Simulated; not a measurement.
## Cancellation of cutoff errors in WN2

Computed with DFT PBE, scalar-relativistic, plane waves, PAW.

```yaml
crystal:
  lattice:
    - [2.92256, 0.00000, 0.00000]
    - [-1.46128, 2.53101, 0.00000]
    - [0.00000, 0.00000, 7.76140]
  atoms:
    - { symbol: W, position: [0.33333, 0.66667, 0.75000] }
    - { symbol: W, position: [0.66667, 0.33333, 0.25000] }
    - { symbol: N, position: [0.00000, 0.00000, 0.90959] }
    - { symbol: N, position: [0.00000, 0.00000, 0.09041] }
    - { symbol: N, position: [0.00000, 0.00000, 0.40959] }
    - { symbol: N, position: [0.00000, 0.00000, 0.59041] }
```

* Γ-centred k-mesh: 12×12×4
* occupation rule: Gaussian smearing, 0.02 eV
* spin treatment: unpolarised

A second cell has all atoms moved and the lattice slightly strained:

```yaml
crystal:
  lattice:
    - [2.92066, -0.02058, -0.01120]
    - [-1.47815, 2.55378, 0.01819]
    - [-0.02974, 0.03860, 7.99781]
  atoms:
    - { symbol: W, position: [0.33259, 0.64003, 0.74983] }
    - { symbol: W, position: [0.64978, 0.32952, 0.25770] }
    - { symbol: N, position: [0.00573, 0.99600, 0.91377] }
    - { symbol: N, position: [0.01376, 0.99015, 0.09233] }
    - { symbol: N, position: [0.01221, 0.99964, 0.40903] }
    - { symbol: N, position: [0.97044, 0.97407, 0.59048] }
```

It ran on a 10×10×4 mesh, another than the first cell's, which shifts the difference by nearly the same amount at every cutoff. Both were run at several values of the cutoff; energies per atom at zero smearing, errors against the largest value (600 eV), which isn't proved converged itself.

```tsv
cutoff	error, first cell (meV)	error, second cell (meV)
200 eV	3337.44	3327.21
250 eV	860.20	855.29
300 eV	200.78	197.92
350 eV	42.14	41.91
420 eV	3.78	3.75
```

Problem. At the largest value the second cell lies 67.58 meV/atom above the first. What is the error of that difference at each value, and where does each quantity come within 1 meV/atom?

Solution. The error of the difference is the second cell's error less the first's:
```
cutoff difference (meV) its error (meV)
200 eV             57.34           -10.23
250 eV             62.67            -4.91
300 eV             64.72            -2.86
350 eV             67.35            -0.23
420 eV             67.55            -0.03
```

No value below the largest brings the first cell's total energy within 1 meV/atom, while the difference is there from 350 eV on. Most of the error cancels, by a factor of about 175 in the median. A missing short wave mostly misdescribes the region near each nucleus, which both cells share; what doesn't cancel comes largely from the change of volume and bonding.

Cost: 12 timed runs behind this (PBE single point; inputs of 6 atoms) needed 2.1 to 43 s of wall time each (median 9.8 s), on one thread of Intel Xeon Platinum 8259CL (Skylake/Cascade Lake) or Intel Xeon at 2.7 GHz. Launch command: `dft run input.yaml --threads 1 --pin off --max-ram 2560MiB --backend cpu --events-out ev --progress --plain --runs-dir out`. The hosts were shared, so the times are rough. The program was a development build.
